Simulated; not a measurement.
Cu2S:

```xyz
3
Lattice="0.0000 2.7765 2.7765 2.7765 0.0000 2.7765 2.7765 2.7765 0.0000" Properties=species:S:1:pos:R:3 pbc="T T T"
Cu    1.3882    1.3882    1.3882
Cu    4.1647    4.1647    4.1647
S     0.0000    0.0000    0.0000
```

The cell comes from a database or a generator and needn't be the stable form of this composition.

| Item | Value |
| --- | --- |
| Program | unnamed code |
| Task | relaxation of cell and atoms |
| Functional | PBEsol |
| Potentials or basis | built-in PAW |
| Cutoff | 420 eV (not typed: the program's choice for these potentials) |
| k mesh | 8 × 8 × 8 |
| Occupations | methfessel-paxton, width 0.1 eV |
| Spin | non-collinear spin, antiferromagnetic start |
| Starting moments | [[0.346, 0.346, 0.346], [-0.346, -0.346, -0.346], [0.0, 0.0, 0.0]] μB |

At the start: volume 14.27 Å³/atom.

Q: How do energy, volume and symmetry change on relaxing?

A: It ends after 5 steps and the volume is 13.65 Å³/atom (-4.4 %); space group Fm-3m (No. 225, to 0.05 Å); moment 0.00 μB per cell.

Step by step:
| step | energy change (eV) | largest force (eV/Å) | volume (Å³) |
| --- | --- | --- | --- |
| 1 | 0.0000 | 0.0000 | 42.81 |
| 2 | -0.0216 | 0.0000 | 41.88 |
| 3 | -0.0297 | 0.0000 | 40.85 |
| 4 | -0.0297 | 0.0000 | 40.94 |
| 5 | -0.0286 | 0.0000 | 40.94 |

Final structure:
```
CELL_PARAMETERS angstrom
0.00000 2.73557 2.73557
2.73557 0.00000 2.73557
2.73557 2.73557 0.00000
ATOMIC_POSITIONS crystal
Cu 0.25000 0.25000 0.25000
Cu 0.75000 0.75000 0.75000
S 0.00000 0.00000 0.00000
```

Caveat: the plane-wave basis is chosen anew once the cell has moved, so the energies of steps on either side of that aren't comparable; the PAW data sets come from PBE, with cores solved anew for the run's functional, which leaves a small shift of forces and pressure; the starting moments weren't kept.

Time and hardware: the PBEsol cell relaxation behind this (3 atoms in its input) took 48 s on 2 threads of Arm Neoverse V1, with a peak memory of 0.44 GiB. The command was `dft run input.yaml --threads 2 --pin off --max-ram 5120MiB --backend cpu --events-out ev --progress --plain --runs-dir out`. The host was shared with other jobs. The program was a development build.
